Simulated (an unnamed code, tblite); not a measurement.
## A script for TlGaTe₂ (GFN1-xTB)

These are simulated results from tblite 0.8.0, not measurements. The cell began as a measured structure and was relaxed with r2SCAN+rVV10 in plane waves (unnamed code). All runs are without spin polarisation.

Space group I4/mcm (No. 140), tetragonal; a = 8.463 Å, c = 6.839 Å in the conventional setting, 30.61 Å³ an atom. Around Tl lie 2 Tl at 3.42 Å and 8 Te at 3.58 Å; around Ga lie 4 Te at 2.65 Å; around Te lie 2 Ga at 2.65 Å and 4 Tl at 3.58 Å.

tblite solves periodic systems at the zone centre alone, so the script builds a cluster of 1×1×2 conventional cells (32 atoms), which folds in a coarse mesh of k points.

The script, run.py:

```python
import json
from ase import Atoms
from ase.build import make_supercell
from ase.units import Bohr, GPa, Hartree
from tblite.interface import Calculator

atoms = Atoms(['Tl', 'Tl', 'Ga', 'Ga', 'Te', 'Te', 'Te', 'Te'],
              cell=[[-4.23154545, 4.23154545, 3.41927763], [4.23154545, -4.23154545, 3.41927763], [4.23154545, 4.23154545, -3.41927763]],
              scaled_positions=[[0.25, 0.25, 0.0], [0.75, 0.75, 0.0], [0.75, 0.25, 0.5], [0.25, 0.75, 0.5], [0.669151615, 0.169151615, 0.83830323], [0.169151615, 0.330848385, 0.5], [0.330848385, 0.830848385, 0.16169677], [0.830848385, 0.669151615, 0.5]],
              pbc=True)
cluster = make_supercell(atoms, [[0, 1, 1], [1, 0, 1], [2, 2, 0]])
calc = Calculator('GFN1-xTB', cluster.numbers, cluster.positions / Bohr, lattice=cluster.cell[:] / Bohr, periodic=cluster.pbc)
calc.set('temperature', 0.02 / Hartree)
calc.set('max-iter', 150)
res = calc.singlepoint()
levels = res.get('orbital-energies') * Hartree
nv = round(res.get('orbital-occupations').sum() / 2)
cells = len(cluster) // len(atoms)
out = {'energy_per_cell': res.get('energy') * Hartree / cells, 'homo': levels[nv - 1], 'lumo': levels[nv],
       'stress': (-res.get('virial') * Hartree / cluster.get_volume() / GPa).tolist(), 'charges': res.get('charges')[:len(atoms)].tolist(), 'electrons': 2 * nv / cells}
json.dump(out, open('results.json', 'w'))
for key, value in out.items():
    print(key, value)
```

Command: `python run.py`.

Output:

```
------------------------------------------------------------
  cycle        total energy    energy error   density error
------------------------------------------------------------
      1     -82.64889619132  -8.2514423E+01   3.4766562E-01
      2     -82.86480916314  -2.1591297E-01   1.6620503E-01
      3     -82.87318344320  -8.3742801E-03   1.3230600E-01
      4     -82.97134539076  -9.8161948E-02   2.0036129E-02
      5     -82.97251227685  -1.1668861E-03   4.3338039E-03
      6     -82.97267432822  -1.6205138E-04   1.7314597E-03
      7     -82.97269115700  -1.6828777E-05   1.5055205E-04
      8     -82.97269146676  -3.0975738E-07   7.5777377E-05
      9     -82.97269150948  -4.2722888E-08   3.6713063E-05
     10     -82.97269151562  -6.1391319E-09   2.3361964E-05
     11     -82.97269151976  -4.1350177E-09   2.9002192E-07
------------------------------------------------------------

energy_per_cell -564.4504846062049
homo -8.539448764112395
lumo -6.991232436249314
stress [[-1.4631796321662773, 1.232621007398487e-06, 1.4173060633582534e-07], [1.2326210074596256e-06, -1.4631796321680701, 1.4173190404264553e-07], [1.417306063236268e-07, 1.417319042018074e-07, 1.4948255173861316]]
charges [0.27917701895575253, 0.27917031088574207, -0.1014577730475903, -0.10145777331581152, -0.08885855006271862, -0.08885952184571982, -0.08885770130296103, -0.08885996043672481]
electrons 36.0
```

The cycle table is in hartree for the whole cluster, and the lines after it are in eV (the energy for one cell). The printed stress is in GPa and positive in compression, and the pressure is its mean diagonal.

GFN1-xTB gives a gap of 1.55 eV. On the same cell, plane-wave PBE (unnamed code, 6×6×6 k points and the special points) gives a gap of 0.39 eV and r2SCAN a gap of 0.68 eV; on shared hosts these took about 28 and 64 core-seconds on the 8-atom cell. Spin-orbit coupling, left out in all these runs, can cut or reorder the gap by tenths of an eV, up to about 1 eV with Pb or Bi. xTB was fitted to molecules, so gaps, charges and pressures of solids can be far off, and the gap also depends on the size of the cluster.

The same script was run on cells scaled at fixed shape and fractional coordinates:

| volume (Å³/atom) | energy (meV/atom) | pressure (GPa, positive in compression) | gap (eV) |
| --- | --- | --- | --- |
| 26.94 | 92.2 | 9.86 | 1.59 |
| 28.78 | 16.9 | 3.70 | 1.59 |
| 30.61 | 0.0 | -0.48 | 1.55 |
| 32.45 | 22.8 | -3.26 | 1.42 |
| 34.29 | 67.1 | -4.52 | 1.26 |


xTB was fitted mostly to molecules, and a small cluster samples few k points, so gaps, pressures and kinks along a curve can be far from a solid's.

Spin-orbit coupling is left out; in compounds of Pb, Bi, Tl or Hg it can lower a gap by up to about 1 eV, split its edges or invert the bands.
